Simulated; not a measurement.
# GaAs: consecutive steps of a trajectory

Level of theory: DFT PBE, scalar-relativistic, plane waves, PAW. Cutoff 420 eV, shifted (0.5, 0.5, 0.5 steps) 2×2×2 k-points, Fermi–Dirac smearing of 0.19 eV. The mesh is coarse. No spin polarisation.

24 atoms, starting at 1.06 times the perfect crystal's volume (space group Imm2); Langevin thermostat at 2200 K (friction 0.02 fs⁻¹), fixed cell; 101 steps of 3 fs. The run is short and not equilibrated.

Positions in Å, velocities in 0.01 Å/fs, forces in eV/Å; dE is the potential energy from the first frame shown.

```xyz
24
Lattice="-5.2612 -5.2586 -2.9573 -5.2612 5.2586 -2.9573 0.0000 0.0000 -8.8720" Properties=species:S:1:pos:R:3:v100:R:3:forces:R:3 pbc="T T T" time_fs=102.00 dE_eV=0.0000 T_K=1664
Ga   -4.9477    2.8397   -8.7618   -0.0595   -0.5233    0.1933   -0.1940    0.3346   -0.4547
Ga   -2.8908   -0.3014   -6.6494   -0.8256   -0.2848   -0.2253    0.5645   -0.2069    0.5511
Ga   -4.7287    2.4436   -6.1441    0.9111   -0.1187    0.3632   -0.1843    1.4656    0.7936
Ga   -7.5882   -0.1636   -9.9999    0.3097   -0.0019    0.1424   -0.4101    0.5705   -0.1270
Ga   -2.2139   -0.1479   -3.7233    0.0070    0.1235    0.1560   -0.2579    0.3700   -0.3886
Ga   -4.6512   -1.8923   -8.3467   -0.2512    0.8131   -0.4087   -1.9186   -1.2974    1.4344
Ga   -5.2795    2.2590  -12.2265   -0.0910   -0.2759    0.2854   -0.2008    0.9215   -0.2321
Ga   -7.6441   -0.1497   -7.2418    0.4205   -0.5529   -0.4191   -0.9769   -0.5562   -0.9097
Ga   -2.4094    0.8762  -10.0507   -0.3476   -0.7377   -0.2037    0.9418    0.3572   -0.3729
Ga   -5.1599   -2.4349   -4.8580    0.0282    0.0226   -0.8121   -0.2591    0.0698   -1.0590
Ga   -7.6408    0.3372  -13.0600    0.3076    0.6660    0.0743   -0.6576   -0.2135    0.3676
Ga   -5.4645   -2.2514  -10.6398   -0.8974   -0.4752   -0.1208   -0.8731   -0.9510   -0.3294
As   -2.5799    2.0417   -7.6449   -0.6534   -0.5000    0.0750    0.4248    0.2142   -0.3619
As   -0.0006    0.3152   -5.6745   -0.0805   -0.1398    0.0412    0.2673   -0.2303   -0.1036
As   -2.2076    2.5326   -5.0276    0.4243    0.0889    0.1661   -0.0892    0.0157    0.6070
As   -4.6571    0.0894   -9.5321    0.2564    0.2782   -0.1748   -1.4899    2.2953   -0.2007
As    0.2681    0.3586   -3.1160   -0.1954   -0.2403    0.0599    0.0399   -0.3728   -0.5501
As   -2.5331   -2.5516   -7.8833    0.9764   -0.7295    0.0723    2.1149   -0.7205    0.7918
As   -3.1532    3.1912   -2.3005    0.1542    0.2742   -0.3291    0.3623   -0.2352    0.4349
As   -5.5843    0.2172   -6.1724    0.2795   -0.4326   -0.6047    1.2548   -1.2663    0.5997
As    0.8196    1.1029   -0.1514    0.1854    0.4272    1.0133   -0.3436   -0.7598    0.3860
As   -2.4927   -2.7068   -4.4499    0.1495    0.2242    0.6160    0.2111    0.3708   -0.8395
As   -5.2948   -0.2538   -3.2485    0.7949    0.4905   -0.0470    0.3741    0.2429   -0.4750
As   -2.8876   -2.2839   -1.9273    0.3214    0.2092   -0.7717    1.2998   -0.4180    0.4380
24
Lattice="-5.2612 -5.2586 -2.9573 -5.2612 5.2586 -2.9573 0.0000 0.0000 -8.8720" Properties=species:S:1:pos:R:3:v100:R:3:forces:R:3 pbc="T T T" time_fs=105.00 dE_eV=-0.0888 T_K=1701
Ga   -4.9524    2.8231   -8.7554   -0.2563   -0.5830    0.2313   -0.2417    0.3764   -0.4795
Ga   -2.9107   -0.3119   -6.6552   -0.5044   -0.4153   -0.1637    0.6148   -0.2767    0.5487
Ga   -4.6992    2.4488   -6.1374    1.0535    0.4604    0.0839   -0.3286    1.3536    0.8658
Ga   -7.5779   -0.1596   -9.9950    0.3758    0.2654    0.1821   -0.4285    0.5797   -0.1551
Ga   -2.2102   -0.1452   -3.7197    0.2424    0.0598    0.0880   -0.2771    0.3966   -0.4503
Ga   -4.6594   -1.8714   -8.3578   -0.2868    0.5730   -0.3310   -1.4257   -1.5113    1.5232
Ga   -5.2858    2.2550  -12.2199   -0.3269    0.0095    0.1569   -0.1733    1.0328   -0.2169
Ga   -7.6346   -0.1686   -7.2495    0.2072   -0.7037   -0.0939   -1.0414   -0.4626   -0.8488
Ga   -2.4190    0.8562  -10.0627   -0.2924   -0.5935   -0.5967    1.0642    0.4713   -0.3625
Ga   -5.1543   -2.4336   -4.8843    0.3442    0.0646   -0.9430   -0.2424    0.0103   -0.9410
Ga   -7.6279    0.3561  -13.0568    0.5528    0.5897    0.1408   -0.6295   -0.2701    0.3770
Ga   -5.4928   -2.2632  -10.6469   -0.9871   -0.3050   -0.3501   -0.7944   -0.7916   -0.3190
As   -2.5985    2.0281   -7.6421   -0.5874   -0.4060    0.1086    0.5113    0.1908   -0.4603
As   -0.0008    0.3089   -5.6679    0.0720   -0.2809    0.3971    0.2636   -0.2472   -0.1176
As   -2.1974    2.5308   -5.0230    0.2587   -0.2055    0.1417   -0.0680   -0.0512    0.6128
As   -4.6539    0.1034   -9.5411   -0.0464    0.6541   -0.4228   -1.6004    2.2682   -0.2419
As    0.2650    0.3509   -3.1187   -0.0058   -0.2727   -0.2389    0.1141   -0.3568   -0.5169
As   -2.5039   -2.5704   -7.8844    0.9583   -0.5169   -0.1455    1.5909   -0.5489    0.7003
As   -3.1487    3.2026   -2.3073    0.1485    0.4844   -0.1254    0.3516   -0.2739    0.4270
As   -5.5717    0.2065   -6.1881    0.5582   -0.2835   -0.4432    1.2698   -1.1142    0.6347
As    0.8253    1.1149   -0.1216    0.1957    0.3729    0.9707   -0.3113   -0.7267    0.2650
As   -2.4895   -2.7025   -4.4320    0.0645    0.0659    0.5754    0.2264    0.3073   -0.9426
As   -5.2689   -0.2382   -3.2502    0.9299    0.5455   -0.0694    0.3596    0.0636   -0.4411
As   -2.8776   -2.2775   -1.9455    0.3461    0.2133   -0.4395    1.1961   -0.4192    0.5391
24
Lattice="-5.2612 -5.2586 -2.9573 -5.2612 5.2586 -2.9573 0.0000 0.0000 -8.8720" Properties=species:S:1:pos:R:3:v100:R:3:forces:R:3 pbc="T T T" time_fs=108.00 dE_eV=-0.2021 T_K=1962
Ga   -4.9606    2.8078   -8.7478   -0.2926   -0.4352    0.2739   -0.2810    0.4131   -0.5116
Ga   -2.9233   -0.3231   -6.6600   -0.3297   -0.3351   -0.1556    0.6581   -0.3330    0.5397
Ga   -4.6720    2.4628   -6.1348    0.7564    0.4731    0.0908   -0.4711    1.2558    0.9478
Ga   -7.5618   -0.1493   -9.9902    0.6996    0.4207    0.1429   -0.4555    0.5793   -0.1702
Ga   -2.2048   -0.1455   -3.7171    0.1194   -0.0824    0.0807   -0.2938    0.4186   -0.5033
Ga   -4.6733   -1.8496   -8.3694   -0.6309    0.8780   -0.4425   -1.0374   -1.6222    1.5364
Ga   -5.2973    2.2560  -12.2226   -0.4405    0.0653   -0.3397   -0.1069    1.1579   -0.1859
Ga   -7.6334   -0.1918   -7.2538   -0.1221   -0.8403   -0.1896   -0.9572   -0.3713   -0.7342
Ga   -2.4293    0.8357  -10.0760   -0.3907   -0.7718   -0.2881    1.1719    0.5641   -0.3393
Ga   -5.1460   -2.4309   -4.9134    0.2073    0.1119   -0.9922   -0.2299   -0.0382   -0.8335
Ga   -7.6124    0.3722  -13.0497    0.4788    0.4808    0.3325   -0.6219   -0.3237    0.3740
Ga   -5.5193   -2.2694  -10.6633   -0.7799   -0.1074   -0.7429   -0.7434   -0.6575   -0.2696
As   -2.6163    2.0156   -7.6389   -0.5991   -0.4306    0.1034    0.6202    0.1660   -0.5614
As    0.0031    0.2962   -5.6578    0.1823   -0.5631    0.2759    0.2614   -0.2547   -0.1702
As   -2.1950    2.5222   -5.0166   -0.0942   -0.3709    0.2832   -0.0335   -0.0995    0.6081
As   -4.6607    0.1250   -9.5581   -0.4070    0.7850   -0.7142   -1.6793    2.1629   -0.2041
As    0.2667    0.3447   -3.1261    0.1176   -0.1442   -0.2481    0.1757   -0.3557   -0.4571
As   -2.4776   -2.5860   -7.8882    0.7877   -0.5223   -0.1095    1.1498   -0.3896    0.6295
As   -3.1389    3.2185   -2.3104    0.5024    0.5746   -0.0871    0.3006   -0.3265    0.4021
As   -5.5483    0.1999   -6.2019    1.0017   -0.1519   -0.4746    1.1423   -1.0121    0.5903
As    0.8330    1.1270   -0.0950    0.3184    0.4350    0.8001   -0.3028   -0.6958    0.1600
As   -2.4841   -2.7044   -4.4130    0.2980   -0.1968    0.6882    0.2442    0.2620   -1.0478
As   -5.2451   -0.2202   -3.2524    0.6573    0.6561   -0.0771    0.3763   -0.0814   -0.4466
As   -2.8659   -2.2766   -1.9574    0.4307   -0.1534   -0.3530    1.1131   -0.4186    0.6470
24
Lattice="-5.2612 -5.2586 -2.9573 -5.2612 5.2586 -2.9573 0.0000 0.0000 -8.8720" Properties=species:S:1:pos:R:3:v100:R:3:forces:R:3 pbc="T T T" time_fs=111.00 dE_eV=-0.2945 T_K=1888
Ga   -4.9725    2.7939   -8.7387   -0.4986   -0.4947    0.3306   -0.3025    0.4413   -0.5417
Ga   -2.9361   -0.3273   -6.6600   -0.5272    0.0554    0.1572    0.7198   -0.4241    0.5228
Ga   -4.6550    2.4794   -6.1327    0.3711    0.6297    0.0466   -0.5618    1.1973    1.0132
Ga   -7.5400   -0.1385   -9.9864    0.7519    0.2977    0.1055   -0.5001    0.5731   -0.1707
Ga   -2.2030   -0.1501   -3.7133   -0.0001   -0.2249    0.1714   -0.2942    0.4469   -0.5584
Ga   -4.6891   -1.8237   -8.3801   -0.4187    0.8471   -0.2727   -0.7273   -1.7481    1.5400
Ga   -5.3113    2.2568  -12.2309   -0.4943   -0.0088   -0.2083   -0.0307    1.2773   -0.1467
Ga   -7.6411   -0.2160   -7.2554   -0.3874   -0.7726    0.0892   -0.7998   -0.2835   -0.5987
Ga   -2.4388    0.8119  -10.0901   -0.2451   -0.8131   -0.6535    1.2465    0.6364   -0.3020
Ga   -5.1429   -2.4261   -4.9430   -0.0024    0.2115   -0.9782   -0.2165   -0.0842   -0.7422
Ga   -7.5989    0.3866  -13.0363    0.4247    0.4785    0.5611   -0.6306   -0.3795    0.3632
Ga   -5.5439   -2.2743  -10.6852   -0.8637   -0.2173   -0.7148   -0.7281   -0.5331   -0.1712
As   -2.6318    2.0001   -7.6384   -0.4330   -0.6050   -0.0741    0.7039    0.1765   -0.6436
As    0.0063    0.2759   -5.6501    0.0316   -0.7934    0.2342    0.2640   -0.2539   -0.2099
As   -2.2011    2.5125   -5.0094   -0.3151   -0.2770    0.2006    0.0073   -0.1363    0.5915
As   -4.6736    0.1451   -9.5770   -0.4576    0.5547   -0.5410   -1.7120    2.1086   -0.1741
As    0.2689    0.3385   -3.1318    0.0344   -0.2676   -0.1344    0.2168   -0.3615   -0.4178
As   -2.4541   -2.6021   -7.8870    0.7695   -0.5475    0.1888    0.7736   -0.2290    0.5816
As   -3.1275    3.2349   -2.3076    0.2526    0.5168    0.2732    0.2393   -0.3775    0.3632
As   -5.5200    0.1954   -6.2151    0.8783   -0.1444   -0.4117    0.9158   -0.9704    0.5126
As    0.8408    1.1440   -0.0702    0.2035    0.6945    0.8527   -0.2981   -0.7038    0.0573
As   -2.4766   -2.7107   -4.3975    0.2030   -0.2238    0.3460    0.2587    0.2233   -1.1645
As   -5.2257   -0.2063   -3.2536    0.6360    0.2697   -0.0014    0.4096   -0.1834   -0.4853
As   -2.8504   -2.2836   -1.9700    0.6001   -0.3110   -0.4848    1.0465   -0.4121    0.7814
24
Lattice="-5.2612 -5.2586 -2.9573 -5.2612 5.2586 -2.9573 0.0000 0.0000 -8.8720" Properties=species:S:1:pos:R:3:v100:R:3:forces:R:3 pbc="T T T" time_fs=114.00 dE_eV=-0.3433 T_K=1870
Ga   -4.9887    2.7775   -8.7292   -0.5819   -0.5937    0.3045   -0.3092    0.4565   -0.5597
Ga   -2.9509   -0.3254   -6.6550   -0.4547    0.0710    0.1725    0.8001   -0.5480    0.5022
Ga   -4.6443    2.4991   -6.1271    0.3430    0.6855    0.3323   -0.6328    1.1394    1.0432
Ga   -7.5186   -0.1320   -9.9797    0.6709    0.1354    0.3405   -0.5432    0.5663   -0.1591
Ga   -2.1987   -0.1589   -3.7047    0.2843   -0.3616    0.4034   -0.3030    0.4783   -0.6396
Ga   -4.7055   -1.8019   -8.3861   -0.6695    0.6048   -0.1268   -0.4752   -1.8986    1.5485
Ga   -5.3272    2.2603  -12.2341   -0.5611    0.2416   -0.0056    0.0245    1.3544   -0.1100
Ga   -7.6480   -0.2362   -7.2477   -0.0742   -0.5689    0.4224   -0.6848   -0.2314   -0.5155
Ga   -2.4450    0.7892  -10.1101   -0.1658   -0.6991   -0.6810    1.2751    0.7045   -0.2382
Ga   -5.1432   -2.4201   -4.9721   -0.0121    0.1842   -0.9584   -0.2146   -0.1247   -0.6621
Ga   -7.5870    0.3995  -13.0211    0.3638    0.3809    0.4500   -0.6442   -0.4259    0.3623
Ga   -5.5735   -2.2807  -10.7030   -1.1078   -0.2081   -0.4704   -0.6914   -0.4014   -0.0865
As   -2.6456    1.9811   -7.6386   -0.4847   -0.6611    0.0614    0.7381    0.2097   -0.7217
As    0.0048    0.2517   -5.6425   -0.1286   -0.8165    0.2693    0.2669   -0.2465   -0.2465
As   -2.2168    2.5036   -5.0069   -0.7274   -0.3183   -0.0349    0.0605   -0.1581    0.5904
As   -4.6831    0.1568   -9.5905   -0.1781    0.2225   -0.3582   -1.6991    2.1049   -0.1843
As    0.2718    0.3296   -3.1367    0.1545   -0.3278   -0.1897    0.2608   -0.3635   -0.3843
As   -2.4303   -2.6199   -7.8758    0.8109   -0.6352    0.5597    0.4585   -0.0794    0.5439
As   -3.1199    3.2513   -2.3008    0.2563    0.5733    0.1847    0.1884   -0.4148    0.3328
As   -5.4950    0.1910   -6.2232    0.7851   -0.1474   -0.1259    0.7347   -0.9127    0.4632
As    0.8493    1.1626   -0.0495    0.3647    0.5440    0.5283   -0.2976   -0.7153   -0.0183
As   -2.4748   -2.7189   -4.3847   -0.0839   -0.3219    0.5049    0.2775    0.1823   -1.2979
As   -5.2086   -0.1952   -3.2554    0.5070    0.4684   -0.1225    0.4373   -0.2657   -0.5128
As   -2.8304   -2.2924   -1.9833    0.7307   -0.2720   -0.3932    0.9726   -0.4102    0.9500
24
Lattice="-5.2612 -5.2586 -2.9573 -5.2612 5.2586 -2.9573 0.0000 0.0000 -8.8720" Properties=species:S:1:pos:R:3:v100:R:3:forces:R:3 pbc="T T T" time_fs=117.00 dE_eV=-0.3355 T_K=1849
Ga   -5.0083    2.7560   -8.7200   -0.7247   -0.8424    0.3098   -0.3128    0.4837   -0.5644
Ga   -2.9651   -0.3229   -6.6459   -0.4889    0.0898    0.4349    0.8840   -0.6696    0.4834
Ga   -4.6386    2.5183   -6.1191    0.0348    0.5923    0.2018   -0.6967    1.0904    1.0520
Ga   -7.5000   -0.1272   -9.9692    0.5718    0.1888    0.3607   -0.5781    0.5526   -0.1485
Ga   -2.1897   -0.1653   -3.6899    0.3152   -0.0598    0.5765   -0.3247    0.4932   -0.7433
Ga   -4.7220   -1.7787   -8.3907   -0.4267    0.9385   -0.1770   -0.2961   -2.0709    1.5640
Ga   -5.3447    2.2652  -12.2326   -0.6041    0.0850    0.1072    0.0804    1.4281   -0.0768
Ga   -7.6494   -0.2524   -7.2372   -0.0165   -0.5154    0.2818   -0.6260   -0.2038   -0.4816
Ga   -2.4514    0.7715  -10.1321   -0.2589   -0.4778   -0.7840    1.2994    0.7798   -0.1537
Ga   -5.1404   -2.4165   -5.0017    0.1923    0.0585   -1.0160   -0.2275   -0.1529   -0.5944
Ga   -7.5767    0.4123  -13.0076    0.3273    0.4770    0.4501   -0.6631   -0.4631    0.3675
Ga   -5.6064   -2.2868  -10.7197   -1.0824   -0.1925   -0.6434   -0.6328   -0.2799   -0.0192
As   -2.6596    1.9627   -7.6348   -0.4481   -0.5609    0.1906    0.7510    0.2452   -0.7959
As    0.0001    0.2305   -5.6333   -0.1881   -0.6010    0.3463    0.2634   -0.2487   -0.3101
As   -2.2384    2.4923   -5.0059   -0.7138   -0.4311    0.1047    0.1286   -0.1695    0.5956
As   -4.6887    0.1663   -9.6006   -0.1949    0.4079   -0.3154   -1.6764    2.1341   -0.2285
As    0.2786    0.3159   -3.1458    0.3026   -0.5854   -0.4161    0.3090   -0.3576   -0.3238
As   -2.4098   -2.6382   -7.8615    0.5510   -0.5793    0.3898    0.2105    0.0460    0.5170
As   -3.1090    3.2731   -2.2944    0.4652    0.8825    0.2375    0.1266   -0.4571    0.3144
As   -5.4771    0.1868   -6.2255    0.4079   -0.1351   -0.0298    0.6238   -0.8387    0.4465
As    0.8566    1.1804   -0.0361    0.1157    0.6477    0.3618   -0.2962   -0.7071   -0.0596
As   -2.4764   -2.7257   -4.3725   -0.0199   -0.1331    0.3013    0.2975    0.1436   -1.4250
As   -5.1955   -0.1825   -3.2566    0.3657    0.3752    0.0448    0.4626   -0.3621   -0.5285
As   -2.8076   -2.2993   -1.9919    0.7867   -0.1920   -0.1769    0.8937   -0.4158    1.1129
```

Problem. What is the next frame? The thermostat's random kicks make it one of many possible.

Solution.
```xyz
24
Lattice="-5.2612 -5.2586 -2.9573 -5.2612 5.2586 -2.9573 0.0000 0.0000 -8.8720" Properties=species:S:1:pos:R:3:v100:R:3:forces:R:3 pbc="T T T" time_fs=120.00 dE_eV=-0.3342 T_K=1629
Ga   -5.0289    2.7323   -8.7106   -0.6507   -0.7354    0.3145   -0.3077    0.5247   -0.5578
Ga   -2.9788   -0.3213   -6.6297   -0.4250    0.0193    0.6460    0.9524   -0.7567    0.4612
Ga   -4.6385    2.5345   -6.1107   -0.0297    0.4904    0.3533   -0.7219    1.0501    1.0491
Ga   -7.4857   -0.1185   -9.9563    0.3794    0.3874    0.5024   -0.5955    0.5282   -0.1494
Ga   -2.1810   -0.1635   -3.6784    0.2676    0.1768    0.1934   -0.3324    0.4781   -0.8462
Ga   -4.7322   -1.7566   -8.3916   -0.2514    0.5330    0.1146   -0.2147   -2.1655    1.5188
Ga   -5.3583    2.2702  -12.2289   -0.3031    0.2485    0.1374    0.1471    1.4603   -0.0555
Ga   -7.6519   -0.2655   -7.2284   -0.1515   -0.3550    0.3024   -0.5905   -0.2150   -0.4664
Ga   -2.4596    0.7603  -10.1568   -0.2911   -0.2704   -0.8606    1.3184    0.8463   -0.0564
Ga   -5.1387   -2.4121   -5.0302   -0.0766    0.2332   -0.8827   -0.2383   -0.1864   -0.5379
Ga   -7.5696    0.4284  -12.9906    0.1403    0.5921    0.6798   -0.6675   -0.5112    0.3775
Ga   -5.6342   -2.2937  -10.7378   -0.7691   -0.2665   -0.5559   -0.5886   -0.1578    0.0760
As   -2.6699    1.9468   -7.6292   -0.2388   -0.5016    0.1774    0.7404    0.2738   -0.8298
As    0.0016    0.2115   -5.6194    0.2938   -0.6633    0.5777    0.2542   -0.2567   -0.4188
As   -2.2571    2.4735   -5.0033   -0.5355   -0.8231    0.0681    0.1863   -0.1536    0.5802
As   -4.6946    0.1791   -9.6102   -0.1955    0.4459   -0.3290   -1.6475    2.0968   -0.2458
As    0.2943    0.2998   -3.1584    0.7434   -0.4854   -0.4254    0.3237   -0.3501   -0.2145
As   -2.3936   -2.6506   -7.8542    0.5286   -0.2502    0.0964    0.0528    0.1294    0.5201
As   -3.0948    3.2983   -2.2821    0.4815    0.7956    0.5831    0.0609   -0.4906    0.2963
As   -5.4685    0.1840   -6.2266    0.1620   -0.0464   -0.0434    0.5534   -0.7657    0.4404
As    0.8624    1.1957   -0.0272    0.2769    0.3721    0.2290   -0.2823   -0.7021   -0.0984
As   -2.4772   -2.7325   -4.3646   -0.0388   -0.3179    0.2241    0.3080    0.1261   -1.5174
As   -5.1843   -0.1761   -3.2565    0.3805    0.0499   -0.0391    0.4667   -0.3988   -0.5499
As   -2.7834   -2.3071   -1.9978    0.8257   -0.3273   -0.2161    0.8223   -0.4035    1.2246
```

Cost: 1 run of about 86 core-minutes (earlier runs that led there not counted), on Intel Xeon Processor @ 2.70GHz (shared hosts).